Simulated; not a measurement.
TiPd, one cell by several methods

```
Ti Pd
1.0
     3.18000    0.00000    0.00000
     0.00000    3.18000    0.00000
     0.00000    0.00000    3.18000
Ti Pd
1 1
Direct
  0.50000 0.50000 0.50000
  0.01572 0.00000 0.00000
```

Atom numbers follow the list: Ti1, Pd2.

The cell is COD entry 1523469, as deposited and not checked against the literature; nothing was relaxed. The listed cell was then made from it by scaling, straining or moving an atom.

Spin polarisation is left out, and whether a magnetic state lies lower isn't shown here.

All numbers are computed: DFT, PBE, PAW with the program's default frozen-core files, scalar-relativistic; DFT, PBE, all-electron LAPW, scalar-relativistic.

For PAW: a Γ-centred 13×13×13 k mesh, Fermi–Dirac smearing of 0.08 eV, cutoff 420 eV, no spin polarisation. LAPW targets a basis error of 0.5 meV/atom. The runs share mesh, smearing and spin set-up. Plane-wave (PAW) pressures include the program's estimate of the Pulay term.

Stress and pressure are positive in compression.

The change that made this cell: atom 2 (Pd) moved by (0.0500, 0.0000, 0.0000) Å.

PAW results:

| quantity | PAW |
| --- | --- |
| pressure (GPa) | -0.32 |
| stress xx (GPa) | -0.36 |
| stress yy (GPa) | -0.31 |
| stress zz (GPa) | -0.31 |
| force on Ti1, x (eV/Å) | 0.154 |
| force on Pd2, x (eV/Å) | -0.154 |

Question: What does LAPW (all electrons) give for the same quantities?

Answer: 
```json
{"quantity": "pressure (GPa)", "LAPW": "-0.36"}
{"quantity": "stress xx (GPa)", "LAPW": "-0.40"}
{"quantity": "stress yy (GPa)", "LAPW": "-0.34"}
{"quantity": "stress zz (GPa)", "LAPW": "-0.34"}
{"quantity": "force on Ti1, x (eV/Å)", "LAPW": "0.154"}
{"quantity": "force on Pd2, x (eV/Å)", "LAPW": "-0.154"}
```

Timing: of two timed runs behind this (inputs of 2 atoms), the shorter took 14 s of wall time and the longer 92 s, on one thread of Arm Neoverse V2. Launch command: `dft run input.yaml --threads 1 --pin off --max-ram 2048MiB --backend cpu --events-out ev --progress --plain --runs-dir out`. The hosts were shared, so the times are rough. The program was a development build.
